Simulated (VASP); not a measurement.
Runs of VASP 6.6.1 on ZnCo3C. It takes space group Pm-3m (No. 221, cubic). Conventional cell: a = 3.727 Å, b = 3.727 Å, c = 3.727 Å, α = 90.00°, β = 90.00°, γ = 90.00°. Zn (site symmetry m-3m) is surrounded by 12 Co at 2.64 Å. Co (site symmetry 4/mmm) has 2 C at 1.86 Å as nearest neighbours. C (site symmetry m-3m) has 6 Co at 1.86 Å as nearest neighbours. The cell comes from a database or a generator and needn't be the stable form of this composition.

```tsv
task	level	potentials or basis	spin	U	cell	k mesh	cutoff (eV)	smearing	LDAUTYPE	hund's J	atoms held fixed (from 0)	gap on the mesh (eV)	pressure (GPa)	moment (μB)
single point	TPSS+D2	VASP PAW PBE potentials, release 64 (Zn, Co, C)	collinear, ferromagnetic start	-	as given	7 × 7 × 7	520	gaussian 0.05 eV	-	-	-	none	(a)	(b)
single point	PBE	VASP PAW PBE potentials, release 64 (Zn, Co, C)	collinear, ferromagnetic start	-	as given	7 × 7 × 7	520	gaussian 0.02 eV	-	-	-	none	1.0	1.08
single point	LDA	VASP PAW LDA potentials, release 54 (Zn, Co, C)	collinear, ferromagnetic start	-	as given	7 × 7 × 7	520	gaussian 0.1 eV	-	-	-	none	-14.1	0.98
optical spectrum	PBE+U	VASP PAW PBE potentials, release 64 (Zn, Co, C)	collinear, ferromagnetic start	Co d U = 6 eV, J = 0.5 eV	as given	7 × 7 × 7	520	fermi-dirac 0.1 eV	1	0.5	-	none	18.2	5.85
relaxation of the atoms	PBEsol	VASP PAW PBE potentials, release 64 (Zn, Co, C)	collinear, antiferromagnetic start	-	atoms relaxed from: cell strained at random at fixed volume	7 × 7 × 7	520	tetrahedron	-	-	[0]	none	-5.8	1.03
band structure	PBEsol+D4	VASP PAW PBE potentials, release 64 (Zn_sv_GW, Co_sv_GW, C_GW)	collinear, ferromagnetic start	-	as given	7 × 7 × 7	600	gaussian 0.05 eV	-	-	-	-	-	1.08
band structure	AM05	VASP PAW PBE potentials, release 64 (Zn, Co, C)	non-collinear, antiferromagnetic start	-	as given	5 × 5 × 5	520	gaussian 0.05 eV	-	-	-	-	-	(c)
```

Task: Fill in the values left out.

Result: (a) -12.7; (b) 1.12; (c) 1.02.

Caveats: the PAW data sets were made with another functional, which shifts forces and pressure a little (some runs); pairwise dispersion overbinds metals, which lowers pressure and volume (some runs); atom-pairwise D2, TS and ULG terms overbind metals (some runs); spectra need much finer meshes, so this one isn't converged (some runs); independent-particle spectra lack excitons (some runs); the intraband (Drude) part of a metal's response may be missing (some runs); the U is typed as a test and isn't derived for this compound (some runs).

A gap of «none» marks a metal or a gap under the smearing width.

The runs don't all hold the same shells in valence.

Timing: 7 timed runs behind this (inputs of 5 atoms) took 41 s to 12 min of wall time each (median 3 min), on one MPI rank of AMD EPYC 9R45 (Zen 5) or Intel Xeon Platinum 8375C (Ice Lake). For example: PBE single point, 41 s; LDA single point, 71 s; TPSS+D2 single point, 3 min; PBEsol relaxation, 5.5 min; PBEsol+D4 band structure, 8.3 min; AM05 band structure, 12 min. Each time covers all that its run computed. The hosts were shared with other jobs.
